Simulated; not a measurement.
MnPt3:

```
CELL_PARAMETERS angstrom
3.90000 0.00000 0.00000
0.00000 3.90000 0.00000
0.00000 0.00000 3.90000
ATOMIC_POSITIONS crystal
Pt 0.50000 0.50000 0.00000
Pt 0.50000 0.00000 0.50000
Pt 0.00000 0.50000 0.50000
Mn 0.00000 0.00000 0.00000
```

Base run:

* Program: an electronic-structure code
* Functional: PBE
* Potentials or basis: built-in PAW
* Cutoff: 420 eV (not typed: the program's choice for these potentials)
* k mesh: 6 × 6 × 6
* Occupations: fermi-dirac, width 0.05 eV
* Spin: collinear spin, ferromagnetic start
* Starting moments: [0.0, 0.0, 0.0, 5.0] μB
* Fixed moment: 5 μB

Its results: pressure 5.9 GPa; site moments Pt +0.39; Mn +3.80 μB.

The run is repeated on the same cell with these changes: fixed moment from 5 μB to 1 μB; moments at the start from [0.0, 0.0, 0.0, 5.0] to [0.0, 0.0, 0.0, 1.0]. What comes out?

Pressure -1.4 GPa; site moments Pt -0.29; Mn +1.88 μB.

Caveats: the total moment is fixed, so each spin has its own Fermi level; the thresholds are loose for stress.

Time and hardware: of two timed runs behind this (PBE single point; inputs of 4 atoms), the shorter needed 3.5 s of wall time and the longer 4.6 s, on 2 threads of Arm Neoverse V2. The hosts were shared, and the program was a development build.
